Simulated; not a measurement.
# SrB6 (Pm-3m) in the unnamed code: band structure with HSE06

Aim: the band structure of SrB6 with HSE06.

Program: the unnamed code. These are calculated values, not measurements. Logs are shortened: lines on timing, memory, paths and dates and some standing lists are left out, and cuts for length are marked.

**What was measured.**

“Bulk Band Gaps in Divalent Hexaborides”, 2001, arxiv:cond-mat/0107429 reports, for a bulk crystal of SrB6: band gap 1.15 ± 0.1 eV.

How close the calculation comes is told below.

### Step 1. Starting point

It takes space group Pm-3m (No. 221, cubic). Conventional cell: a = 4.190 Å, b = 4.190 Å, c = 4.190 Å, α = 90.00°, β = 90.00°, γ = 90.00°. Sr (site symmetry m-3m) has 24 B at 3.09 Å as nearest neighbours. B (site symmetry 4mm) has 5 B at 1.73 to 1.74 Å as nearest neighbours.

### Step 2. Band structure, HSE06

The input, input:

```
crystal:
  lattice:
    - [4.19, 0.0, 0.0]
    - [0.0, 4.19, 0.0]
    - [0.0, 0.0, 4.19]
  atoms:
    - { symbol: Sr, position: [0.0, 0.0, 0.0] }
    - { symbol: B, position: [0.5, 0.793, 0.5] }
    - { symbol: B, position: [0.5, 0.207, 0.5] }
    - { symbol: B, position: [0.793, 0.5, 0.5] }
    - { symbol: B, position: [0.207, 0.5, 0.5] }
    - { symbol: B, position: [0.5, 0.5, 0.793] }
    - { symbol: B, position: [0.5, 0.5, 0.207] }
hamiltonian:
  xc: hse06
  pseudopotentials: { kind: paw }
kpoints:
  mp_grid: { grid: [4, 4, 4] }
  band_path:
    path:
      - [[0.0, 0.0, 0.0], [0.0, 0.5, 0.0], [0.5, 0.5, 0.0], [0.0, 0.0, 0.0], [0.5, 0.5, 0.5], [0.0, 0.5, 0.0]]
      - [[0.5, 0.5, 0.0], [0.5, 0.5, 0.5]]
    npoints: 4
scf:
  occupations: { method: fermi_dirac, width: 0.05 }
  n_extra_bands: 17
output:
  forces: true
  stress: true
  eigenvalues: true
  fatbands: false
```

Potentials or basis: unnamed-code PAW.

What it wrote:

```text
Warning: output.stress: scf.convergence.dr2_threshold = 1e-7 eV (the SCF's general default) is looser than the 7e-10 eV advised for a printed stress (1e-10 eV for each atom of the cell: 7). What an SCF threshold leaves in a stress goes as its square root, and in the free energy as the threshold itself, and one threshold admits the most on a small cell: of the crystals measured, under no hybrid functional and no lock of the moments, on runs that ended without the residual-converged pass, on stresses that held no estimate of that error, the worst erred by over 100 MPa in a component at 1e-7 eV an atom and by under 5 at 1e-10. Set scf.convergence.dr2_threshold to 7e-10 eV or tighter. The threshold is an SCF's pass mark: one that does not reach it within its budget of iterations ends unconverged, or closes short of it on a stop that the run arms, and scf.convergence.dr2_threshold's page says what that costs each kind of run
Warning: output.stress: scf.exx.energy_threshold = 1e-6 eV is looser than the 7e-8 eV advised for a stress under a hybrid functional (1e-8 eV for each atom of the cell: 7). Every SCF of the exchange loop can meet its threshold on dr2 while the loop round them stops early: no threshold on dr2 bounds what that leaves in the stress. Set scf.exx.energy_threshold to 7e-8 eV or tighter. The threshold is the loop's pass mark: a loop that does not reach it within its budget of cycles ends unconverged, and scf.exx.energy_threshold's page has the law
scf.n_extra_bands = 17 over 14 filled bands (N_el = 28.0): the run solves 31 bands
GPUs: using 1 of 1 available (devices: 1).
Engine: dft, x86_64-unknown-linux-gnu
Pseudopotentials: kind: paw
Pseudopotential: Sr, paw, valence charge 10, recommended cutoff 420 eV (normal), Sr.paw
Pseudopotential: B, paw, valence charge 3, recommended cutoff 420 eV (normal), B.paw
Functional definition: HSE06
  parameter a = 0.25
  parameter omega = 0.11/bohr
  exchange = pbe_x - a*pbe_x_sr(omega) + a*exact_x_sr(omega)
  correlation = pbe_c
device memory: the entry about to start is reckoned to put 0.7 GiB on a device that reports 49.4 GiB free (of which the cap on the GPU budget leaves the run 18.0 GiB)
GPU FFT provider: cuFFT
GPU libraries: cuBLAS 13.8.2, cuFFT 12.4.0, cuSOLVER 12.3.4
Crystal: 7 atoms, lattice volume = 73.560 Å³
Basis set: ecut = 420 eV, 1419 PW (Γ), exchange–correlation on 60×60×60 points (8 copies of the dense FFT grid, shifted against one another)
Bands: 31, of which v1, the nominal top of the filled ones, is band 14 counted from 1 (13 counted from 0)
Symmetry: 48 space group operations
Space group: Pm-3m (ITA 221), of the structure as read, at distance tolerance 4.2e-5 Å
k-points: 10 of 64
Non-local potential: Sr, projectors of the file, l = 0: 3, l = 1: 2, l = 2: 2
Non-local potential: B, projectors of the file, l = 0: 2, l = 1: 2, l = 2: 1
PAW form: soft (Blöchl's): semilocal exchange-correlation on the pseudo side does not see the compensation charge
PAW frozen core: Sr, regenerated for the run's functional, and the local potential with it (the file was generated under x = pbe(κ = 0.804, μ = 0.2195149727645171), c = pbe(β = 0.06672455060314922))
PAW frozen core: B, regenerated for the run's functional, and the local potential with it (the file was generated under x = pbe(κ = 0.804, μ = 0.2195149727645171), c = pbe(β = 0.06672455060314922))
PAW one-centre angular grid: Sr, 110 points (default); XC on 64 Gauss nodes
PAW one-centre angular grid: B, 110 points (default); XC on 64 Gauss nodes
Initial density: superposition of atomic densities (neutral atoms: chi_scale 0, normalization atom), corrected by the library's trained network
Initial wavefunctions: pseudopotential atomic-orbital guess
GPU buffer pool allocated for 27000 grid points (all kernels)
GPU transforms: local potential and band sums: pruned to the plane-wave sphere, on 30×30×30
Functional: x = pbe(κ = 0.804, μ = 0.2195149727645171), c = pbe(β = 0.06672455060314922), warm-up for x = pbe(κ = 0.804, μ = 0.2195149727645171) + 0.25 (exact − pbe) at short range (hse, ω = 0.20786987370883472 Å⁻¹), c = pbe(β = 0.06672455060314922); HSE06 as pw.x's `hse` composes it (authors' and Libxc's form: `xc: wpbeh`)
SCF iter   1: F=—  HF=-4482.777019 eV  |F-HF|=—  |Δ(HF+E_count)|=         —  Δρ=1.53e-3  dr2=1.19e-3  ethr=1.77e-3  ⟨swp⟩=8.1  Hψ=1609  notcnv=0
preconditioner: auto → none  [insulator: Δε(μ)=0.181 eV  Ē_g=16.205 eV  σ=0.050 eV  W_gap=0.72  n_scr=18 (ndim 8)  ℏωp=22.1 eV  f_vac=0.000  D(μ)=0.47/eV (n_scr^D=0)]
SCF iter   2: F=—  HF=-4482.777886 eV  |F-HF|=—  |Δ(HF+E_count)|=   8.67e-4  Δρ=6.95e-4  dr2=1.45e-4  ethr=4.24e-6  ⟨swp⟩=4.9  Hψ=783  notcnv=0  defer=2
SCF iter   3: F=—  HF=-4482.778117 eV  |F-HF|=—  |Δ(HF+E_count)|=   2.31e-4  Δρ=3.59e-4  dr2=2.25e-5  ethr=5.18e-7  ⟨swp⟩=3.2  Hψ=477  notcnv=0  defer=1
SCF iter   4: F=—  HF=-4482.778207 eV  |F-HF|=—  |Δ(HF+E_count)|=   8.98e-5  Δρ=1.26e-4  dr2=2.76e-6  ethr=8.02e-8  ⟨swp⟩=2.2  Hψ=456  notcnv=0
iter 5 solved again at ethr=2.69e-10 eV; its pass at ethr=9.86e-9 eV (dr2=7.53e-8 eV) is discarded
SCF iter   5: F=—  HF=-4482.778219 eV  |F-HF|=—  |Δ(HF+E_count)|=   1.22e-5  Δρ=2.26e-5  dr2=7.46e-8  ethr=2.69e-10  ⟨swp⟩=2.3  Hψ=992  notcnv=0
SCF iter   6: F=—  HF=-4482.778220 eV  |F-HF|=—  |Δ(HF+E_count)|=   4.21e-7  Δρ=2.46e-6  dr2=1.46e-9  ethr=2.67e-10  ⟨swp⟩=3.0  Hψ=541  notcnv=0
SCF iter   7: F=-4482.778220 eV  HF=-4482.778220 eV  |F-HF|=2.36e-11  |Δ(HF+E_count)|=   2.99e-9  Δρ=1.88e-7  dr2=9.20e-12  ethr=5.23e-12  ⟨swp⟩=3.0  Hψ=514  notcnv=0
SCF 1 converged in 7 iterations: F = -4482.778220 eV  dr2 = 9.20e-12
[... 21 lines left out ...]
hybrid outer 1: dexx = +5.380e-3 eV, tail = 5.22e-6 eV
GPU FFT provider: cuFFT
GPU libraries: cuBLAS 13.8.2, cuFFT 12.4.0, cuSOLVER 12.3.4
GPU buffer pool allocated for 27000 grid points (all kernels)
GPU transforms: local potential and band sums: pruned to the plane-wave sphere, on 30×30×30
Exchange kernel: α = 0.2500, screened, ω = 0.2079 Å⁻¹, Wigner–Seitz truncation, v(0) = 1038.4943 eV·Å³, q-mesh 4×4×4, nearest image of the exchange supercell L = 16.76 Å, pair-density grid 20×20×20, without the augmentation charges, whose exchange is taken in its separable form by FFT convolution over the k-point mesh (sized by the pseudopotential files, 30×30×30 at the most), smooth part of the exact exchange by density-matrix convolution in up to 1.57 GiB of GPU memory as planned if the GPU has room (build and FFT work areas not counted)
Frozen-core exchange: fock
SCF iter   1: F=—  HF=-4486.195642 eV  |F-HF|=—  |Δ(HF+E_count)|=         —  Δρ=2.13e-5  dr2=8.92e-8  ethr=9.31e-8  ⟨swp⟩=5.5  Hψ=877  notcnv=0
preconditioner: auto → none  [insulator: Δε(μ)=0.692 eV  Ē_g=18.164 eV  σ=0.050 eV  W_gap=1.00  n_scr=18 (ndim 8)  ℏωp=22.1 eV  f_vac=0.000  D(μ)=0.00/eV (n_scr^D=0)]
SCF iter   2: F=—  HF=-4486.195642 eV  |F-HF|=—  |Δ(HF+E_count)|=   4.89e-9  Δρ=1.04e-5  dr2=2.35e-8  ethr=3.03e-10  ⟨swp⟩=3.0  Hψ=558  notcnv=0
SCF iter   3: F=—  HF=-4486.195642 eV  |F-HF|=—  |Δ(HF+E_count)|=   5.85e-9  Δρ=1.78e-6  dr2=6.02e-9  ethr=6.82e-11  ⟨swp⟩=3.0  Hψ=493  notcnv=0
SCF iter   4: F=—  HF=-4486.195642 eV  |F-HF|=—  |Δ(HF+E_count)|=   2.61e-8  Δρ=9.21e-7  dr2=9.24e-10  ethr=6.17e-12  ⟨swp⟩=5.4  Hψ=726  notcnv=0  defer=5
SCF iter   5: F=-4486.195642 eV  HF=-4486.195642 eV  |F-HF|=2.55e-11  |Δ(HF+E_count)|=  2.44e-10  Δρ=3.42e-7  dr2=5.75e-11  ethr=2.66e-12  ⟨swp⟩=3.0  Hψ=479  notcnv=0
SCF 3 converged in 5 iterations: F = -4486.195642 eV  dr2 = 5.75e-11
  Residual-converged pass: ⟨swp⟩=3.1  Hψ=571  notcnv=0  max |occ|·‖R‖ = 2.6e-7 eV (tolerance 2.7e-7 eV)  dr2=5.44e-11  dr2_onsite=1.16e-11  max |Δocc| = 1.3e-15
hybrid outer 2: dexx = +6.863e-8 eV, tail = 2.02e-9 eV, Δε = 7.94e-4 eV (about 1.53e-5 eV left of the loop's levels), ΔF = 3.86e-4 eV/Å (tail 1.05e-4)
device memory: the entry about to start is reckoned to put 0.6 GiB on a device that reports 51.2 GiB free (of which the cap on the GPU budget leaves the run 18.0 GiB)
NSCF: frozen V_eff on 26 k-points, pencils in batches of 32, up to order 140
hybrid SCF converged: 2 outer / 11 inner (+7 warm-up), last move |dexx| = 6.86e-8 eV, tail = 2.02e-9 eV
Stability not checked: this state was not tested for a lower state beside it, because the functional holds exact exchange (a hybrid, or Hartree-Fock), whose exchange loop this test does not read (fock_operator; see scf.lower_state_search)
Free energy (F): -4486.195642 eV
Frozen-core exchange: fock
Harris-Foulkes:  -4486.195642 eV  (|F-HF|=2.55e-11)
Internal energy: -4486.195566 eV  (E = F + TS)
E sigma→0 (E₀):  -4486.195604 eV
Entropy (-TS):   -0.000075 eV (-0.011 meV/atom)
Fermi energy:    8.746972 eV
--- Per-component energies (eV) ---
  E_band       = -64.963444
  E_kinetic    = 546.330898
  E_local      = -746.591298  (includes V_loc(G=0)·N_el)
  E_nonlocal   = 268.308157
  E_hartree    = 177.742485
  E_xc         = -299.224849
  E_vxc        = -318.289943  (∫ρ·V_xc dr)
  E_exx        = -55.742312  (= α·E_x^exact, valence–valence)
  E_paw        = -3184.227608  (= ΣΔE_a)
  E_vpaw       = -58.721545  (= ΣTr[D̂ρ^β])
  E_aug_tail   = -0.000017  (compensation charges beyond the density's cutoff)
  E_ewald      = -1192.343668
  E_core_change = -0.447354  (= ΣΔE_core)
  E_smearing   = -0.000075  (= −TS)
  E_closure    = -0.000000  (closes the sum)
  Σ components = -4486.195642   (vs F -4486.195642, Δ=0.00e0)
--- Forces (eV/Å), atoms counted from 1 ---
  atom   1  Sr    -0.00000000     0.00000000     0.00000000
  atom   2  B      0.00000000     0.72571339     0.00000000
  atom   3  B     -0.00000000    -0.72571339     0.00000000
  atom   4  B      0.72571339    -0.00000000     0.00000000
  atom   5  B     -0.72571339     0.00000000     0.00000000
  atom   6  B     -0.00000000    -0.00000000     0.72571339
  atom   7  B     -0.00000000    -0.00000000    -0.72571339
  max |Σ_I F_I| component: 2.22e-16 eV/Å
--- Stress (GPa, compression-positive) ---
        0.346444      -0.000000       0.000000
        0.000000       0.346444       0.000000
        0.000000       0.000000       0.346444
  P = ⅓ Tr σ = 0.3464 GPa (3.464 kbar)
--- Band table (eV; the first three rows and the last of 10) ---
  k-point 0: bands = ["-28.7426", "-9.5300", "-9.5300", "-9.5300", "-7.5000", "1.1334", "1.2599", "1.2599", "1.2599", "2.7423", "2.7423", "8.0414", "8.0414", "8.0414", "12.2462", "12.2462", "12.2462", "13.5524", "13.5524", "16.1385", "16.1385", "16.1385", "16.3660", "17.4248", "17.4248", "17.4248", "23.5091", "23.5091", "23.5091", "23.8647", "24.2049"]
  k-point 1: bands = ["-28.7383", "-9.7323", "-9.5115", "-9.5115", "-7.1833", "-0.8496", "1.3663", "1.3663", "1.8980", "2.9429", "4.8882", "6.9321", "6.9321", "8.2103", "10.1645", "13.1906", "13.1906", "14.0459", "15.0549", "15.2913", "15.8779", "15.8779", "16.2306", "18.9614", "19.4904", "19.7123", "19.7123", "23.6000", "23.6000", "24.0350", "24.2447"]
  k-point 2: bands = ["-28.7339", "-9.9039", "-9.4929", "-9.4929", "-6.8602", "-1.8178", "1.4873", "1.4873", "2.1372", "3.1753", "6.1489", "6.1489", "6.6191", "8.3996", "9.0921", "13.0109", "13.0109", "13.8613", "14.5698", "16.2257", "16.3058", "17.9484", "17.9484", "18.1449", "18.6693", "21.1590", "21.1590", "23.6800", "23.8897", "23.8897", "24.1059"]
  k-point 9: bands = ["-28.7174", "-9.6626", "-9.6626", "-9.6626", "-6.6212", "-0.9708", "-0.9708", "-0.9708", "4.3648", "4.3648", "4.3648", "7.2951", "7.2951", "7.2951", "14.3397", "14.8477", "16.4074", "16.4074", "16.4074", "16.5649", "16.5649", "17.8599", "17.8599", "17.8599", "18.2954", "18.2954", "18.2954", "19.1989", "19.1989", "19.7420", "19.7420"]
```

It took 43 s on 1 × NVIDIA H100 80GB HBM3 with 2 threads of AMD EPYC 7R13 (Zen 3), shared host; peak memory 1.7 GiB.

Results:

```yaml
Free_energy: -4486.1956 eV
Pressure: 0.3 GPa
Largest_force: 0.726 eV/Å
Band_gap_on_the_k_mesh: 0.69 eV, direct
Band_gap_along_the_path: 0.69 eV, direct
```

Forces on the atoms (eV/Å):
```
Sr   0.000  0.000  0.000
B    0.000  0.726  0.000
B    0.000 -0.726  0.000
B    0.726  0.000  0.000
B   -0.726  0.000  0.000
B    0.000  0.000  0.726
B    0.000  0.000 -0.726
```

Levels at the corners of the path, in eV from the valence-band top:
```csv
point,band 11,band 12,band 13,band 14,band 15,band 16,band 17,band 18
Γ,-5.66,-0.36,-0.36,-0.36,3.85,3.85,3.85,5.15
X,-2.25,-2.25,-1.78,0.00,0.69,4.61,4.61,5.46
M,-2.81,-2.81,-1.47,-1.47,4.34,4.34,6.24,6.39
Γ,-5.66,-0.36,-0.36,-0.36,3.85,3.85,3.85,5.15
R,-4.03,-1.10,-1.10,-1.10,5.94,6.45,8.01,8.01
X,-2.25,-2.25,-1.78,0.00,0.69,4.61,4.61,5.46
M,-2.81,-2.81,-1.47,-1.47,4.34,4.34,6.24,6.39
R,-4.03,-1.10,-1.10,-1.10,5.94,6.45,8.01,8.01
```

Caveat: the PAW data sets come from PBE, with cores solved anew for the run's functional, which leaves a small shift of forces and pressure; the thresholds are loose for stress.

### Step 3. Comparison with measurements

Step 2. Against the measured gap of SrB6, 1.15 eV (“Bulk Band Gaps in Divalent Hexaborides”, 2001, arxiv:cond-mat/0107429), the calculated 0.69 eV is off by -0.46 eV. Spin-orbit coupling on Sr is left out. The value is that of HSE06, without temperature or zero-point motion.
